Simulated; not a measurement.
CuO:

```
Cu O
1.0
     4.16094    0.00000    0.00000
     0.00000    4.16094    0.00000
     0.00000    0.00000    3.88764
Cu O
3 3
Cartesian
  4.0675 4.1117 3.7334
  0.1651 2.1891 2.0144
  2.0021 4.1336 1.9668
  0.0459 2.0922 3.7923
  1.9197 4.1141 3.8361
  0.1216 0.0031 2.1513
```

The cell comes from a database or a generator and needn't be the stable form of this composition.

The cell isn't the ideal one: all atoms moved at random, sigma 0.1 Å a component.

Base run:

```yaml
Program: an electronic-structure code
Functional: PBE
Potentials_or_basis: SSSP efficiency PAW
Cutoff: 1225 eV
Density_cutoff: 12245 eV
k_mesh: 7 × 7 × 7
Occupations: fermi-dirac, width 0.05 eV
Spin: no spin polarisation
```

Its results: band gap on the k mesh none (metal or under the smearing width); pressure 16.8 GPa; largest force 10.135 eV/Å.

The run is repeated on the same cell with these changes: potentials or basis from SSSP efficiency PAW to PseudoDojo standard (PBE files); cutoff from 1225 eV to 1252 eV; density cutoff from 12245 eV to 5007 eV; valence electrons from 51 to 75. What comes out?

Band gap on the k mesh none (metal or under the smearing width); pressure 16.2 GPa; largest force 9.975 eV/Å.

Caveats: an odd number of electrons without spin polarisation forces a metal; a magnetic or distorted state may lie lower; the run has no spin polarisation; semilocal functionals often make such compounds metallic where correlation or magnetic order opens a gap, which also shifts bond lengths.

Cost: of two timed runs behind this (PBE single point; inputs of 6 atoms), the shorter needed 82 s of wall time and the longer 1.7 min, on 2 threads of Arm Neoverse V1. Launch command: `dft run input.yaml --threads 2 --pin off --max-ram 5632MiB --backend cpu --events-out ev --progress --plain --runs-dir out`. The hosts were shared, and the program was a development build.
